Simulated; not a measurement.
**Band structure of LaHg**

```
CELL_PARAMETERS angstrom
3.83700 0.00000 0.00000
0.00000 3.83700 0.00000
0.00000 0.00000 3.83700
ATOMIC_POSITIONS crystal
La 0.50000 0.50000 0.50000
Hg 0.00000 0.00000 0.00000
```

Atoms are numbered in the order listed.

The cell is COD entry 1523850, as deposited and not checked against the literature; nothing was relaxed.

No spin–orbit coupling, which matters for the heavy atoms here.

Method: DFT, r2SCAN, all-electron LAPW, scalar-relativistic.

Numerical set-up: a Γ-centred 11×11×11 k mesh, Fermi–Dirac smearing of 0.08 eV, basis error target 1 meV/atom, no spin polarisation.

Points in fractions of the reciprocal vectors of this cell: Γ (0, 0, 0), X (0, 0.5, 0), M (0.5, 0.5, 0), R (0.5, 0.5, 0.5). The path runs Γ–X–M–Γ–R–X–R–M. Energies are in eV from the Fermi level; (×n) counts levels within 4 meV of each other, which need not be degenerate by symmetry.

(1) Metal or insulator at this level of theory?

(2) Tabulate bands 28 to 35, counted from the lowest band of the run, along the path.

## Answers

(1) No gap opens: metallic or semimetallic.

(2) 
```tsv
k (1/Å)	point	band 28	band 29	band 30	band 31	band 32	band 33	band 34	band 35
0.00	Γ	-7.67	-7.67	-7.49	0.00	0.00	1.71	1.71	1.71
0.16		-7.67	-7.66	-7.33	-0.01	0.03	1.61	1.68	1.68
0.33		-7.67	-7.65	-6.87	-0.16	-0.04	1.46	1.57	1.57
0.49		-7.68	-7.64	-6.17	-1.06	-0.08	1.31	1.31	1.59
0.66		-7.67	-7.63	-5.33	-2.21	-0.12	1.02	1.02	1.76
0.82	X	-7.63	-7.63	-4.79	-2.88	-0.13	0.90	0.90	1.77
0.98		-7.65	-7.62	-4.85	-2.66	0.02	0.82	1.01	1.82
1.15		-7.72	-7.56	-4.99	-2.07	0.44	0.63	1.28	1.82
1.31		-7.80	-7.45	-5.11	-1.26	0.42	0.94	1.56	1.81
1.47		-7.86	-7.35	-5.16	-0.41	0.23	1.03	1.69	1.79
1.64	M	-7.89	-7.31	-5.17	0.15	0.15	0.74	1.73	1.83
1.87		-7.82	-7.39	-5.18	-0.63	0.23	1.14	1.66	1.77
2.10		-7.70	-7.59	-5.49	-1.02	0.35	0.96	1.51	1.63
2.33		-7.74	-7.63	-6.33	-0.34	0.26	0.75	1.53	1.62
2.56		-7.69	-7.65	-7.16	0.00	0.08	1.40	1.66	1.69
2.80	Γ	-7.67	-7.67	-7.49	0.00	0.00	1.71	1.71	1.71
3.08		-7.69	-7.66	-7.00	0.08	0.08	1.25	1.61	1.61
3.36		-7.73	-7.73	-5.99	0.14	0.14	0.58	1.26	1.26
3.65		-7.59	-7.59	-5.16	-0.87	-0.87	1.03	1.62	1.62
3.93		-7.39	-7.39	-4.27	-1.96	-1.96	-0.36	1.86	1.86
4.21	R	-7.30	-7.30	-2.99	-2.40	-2.40	-2.40	1.90	1.90
4.45		-7.39	-7.33	-4.05	-2.13	-2.08	-0.80	1.86	1.89
4.68		-7.61	-7.42	-4.75	-1.49	-1.40	1.07	1.65	1.81
4.91		-7.70	-7.52	-4.97	-1.64	-0.44	0.95	1.75	1.82
5.14		-7.69	-7.60	-4.89	-2.47	0.17	0.45	1.40	1.83
5.37	X	-7.63	-7.63	-4.79	-2.88	-0.13	0.90	0.90	1.77
6.53	R	-7.30	-7.30	-2.99	-2.40	-2.40	-2.40	1.90	1.90
6.69		-7.36	-7.30	-3.75	-2.23	-2.23	-1.40	1.88	1.90
6.86		-7.55	-7.30	-4.45	-1.74	-1.74	-0.04	1.79	1.88
7.02		-7.78	-7.30	-4.88	-1.02	-1.02	1.10	1.46	1.86
7.18		-7.87	-7.31	-5.10	-0.25	-0.25	0.95	1.61	1.84
7.35	M	-7.89	-7.31	-5.17	0.15	0.15	0.74	1.73	1.83
```

Timing: the run behind this (2 atoms in its input) took 13 s of wall time on one thread of Intel Xeon 6975P-C (Granite Rapids), with a peak memory of 0.5 GiB. Launch command: `dft run input.yaml --threads 1 --pin off --max-ram 2048MiB --backend cpu --events-out ev --progress --plain --runs-dir out`. The host was shared with other jobs. The program was a development build.
